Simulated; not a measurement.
Crystal: NiS.

```xyz
4
Lattice="3.4250 0.0000 0.0000 -1.7125 2.9661 0.0000 0.0000 0.0000 5.3400" Properties=species:S:1:pos:R:3 pbc="T T T"
Ni    0.0000    0.0000    2.6700
Ni    0.0000    0.0000    0.0000
S     1.7125    0.9887    4.0050
S     0.0000    1.9774    1.3350
```

- Program: an electronic-structure code
- Task: relaxation of cell and atoms
- Functional: revPBE
- Dispersion: D3(BJ)
- Potentials or basis: built-in PAW
- Cutoff: 420 eV (not typed: the program's choice for these potentials)
- k mesh: 9 × 9 × 5
- Occupations: fermi-dirac, width 0.05 eV
- Spin: collinear spin, ferromagnetic start
- Starting moments: [1.0, 1.0, 0.0, 0.0] μB

At the start: volume 13.56 Å³/atom.

Where does the relaxation end?

It ends after 5 steps and the volume is 12.76 Å³/atom (-5.9 %); space group P6_3/mmc (No. 194, to 0.05 Å); moment 0.00 μB per cell.

Step by step:
```csv
step,energy change (eV),largest force (eV/Å),volume (Å³)
1,0.0000,0.0000,54.25
2,-0.0655,0.0000,52.58
3,-0.0877,0.0000,50.90
4,-0.0878,0.0000,51.04
5,-0.0865,0.0000,51.04
```

Final structure:
```xyz
4
Lattice="3.3846 0.0000 0.0000 -1.6923 2.9312 0.0000 0.0000 0.0000 5.1450" Properties=species:S:1:pos:R:3 pbc="T T T"
Ni    0.0000    0.0000    2.5725
Ni    0.0000    0.0000    0.0000
S     1.6923    0.9771    3.8588
S     0.0000    1.9541    1.2863
```

Caveat: the plane-wave basis is chosen anew once the cell has moved, so the energies of steps on either side of that aren't comparable; the PAW data sets come from PBE, with cores solved anew for the run's functional, which leaves a small shift of forces and pressure; the starting moments weren't kept.

Time and hardware: the revPBE+D3(BJ) cell relaxation behind this (4 atoms in its input) needed 42 s (wall time) on 2 threads of Intel Xeon at 2.5 GHz (Skylake/Cascade Lake), with a peak memory of 0.43 GiB. Launch command: `dft run input.yaml --threads 2 --pin off --max-ram 5632MiB --backend cpu --events-out ev --progress --plain --runs-dir out`. The host was shared, and the program was a development build.
